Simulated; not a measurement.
# NaAg2: checking dH/dP = V

Theory: DFT PBEsol, scalar-relativistic, plane waves, PAW. (420 eV cutoff, 8×8×8 k-mesh, Gaussian smearing of 0.10 eV, no spin polarisation)

The relaxed crystal:

```
CELL_PARAMETERS angstrom
0.00000 3.92534 3.92534
3.92534 0.00000 3.92534
3.92534 3.92534 0.00000
ATOMIC_POSITIONS crystal
Na 0.50000 0.50000 0.50000
Na 0.75000 0.75000 0.75000
Ag 0.12500 0.12500 0.12500
Ag 0.62500 0.12500 0.12500
Ag 0.12500 0.12500 0.62500
Ag 0.12500 0.62500 0.12500
```

Cell and atoms were relaxed at each target pressure within the start's symmetry (Fd-3m), at zero temperature; other phases can be more stable under pressure. H = E + PV with P the target; E is the free energy at the smearing used, whose derivative the pressure is, per atom and counted from zero pressure. The mesh named is that at zero pressure; some other pressures ran on another.

```csv
P (GPa),V (Å³/atom),E − E0 (meV),H − H0 (meV)
0,20.161,0.0,0.0
2,19.531,3.8,247.6
5,18.772,20.1,605.9
10,17.808,64.4,1175.9
20,16.470,186.7,2242.7
40,14.830,488.1,4190.5
```

Question: Thermodynamics gives dH/dP = V along a relaxed path. Integrate V over P by the trapezoid rule and compare with the computed enthalpies.

Answer: With 1 eV/Å³ = 160.22 GPa, each step adds the mean volume times ΔP / 160.22:
```tsv
P (GPa)	∫V dP (meV)	H − H0 (meV)	difference (meV)
2	247.7	247.6	0.1
5	606.3	605.9	0.4
10	1177.1	1175.9	1.2
20	2246.9	2242.7	4.2
40	4200.5	4190.5	10.0
```

V(P) curves upward, so the trapezoid rule runs high; integrating a smooth curve through the same points (P as a polynomial of degree 4 in ln V) puts that excess at about 13.4 meV at 40 GPa, against the 10.0 meV found. What is left comes from the shape of V(P) between points this far apart, and from the mesh, the smearing and the stress tolerance.

Question: At 40 GPa, how much of the enthalpy change is stored energy and how much is the PV term?

Answer: E rises by 488 meV/atom and PV is 40 × 14.830 / 160.22 = 3702 meV/atom, so PV makes 88 % of ΔH. So between rival structures at high pressure a small difference in volume can outweigh the difference in energy: 1 % of this volume is worth 37.0 meV/atom at this pressure.

Question: What bulk modulus do the lowest pressures give?

Answer: From the pressures that the runs reached, -2.00 GPa (20.942 Å³) and 2.00 GPa (19.531 Å³), B = −ΔP/Δln V = 4.00 / 0.0698 = 57 GPa, a mean over that range.

Cost: 7 of the runs behind this (inputs of 6 atoms) took 35 to 69 s of wall time each (median 42 s), on one thread of Arm Neoverse V1. Of these: PBEsol cell relaxation, 43 s. Launch command: `dft run input.yaml --threads 1 --pin off --max-ram 2560MiB --backend cpu --events-out ev --progress --plain --runs-dir out`. The hosts were shared, so the times are rough. The program was a development build.
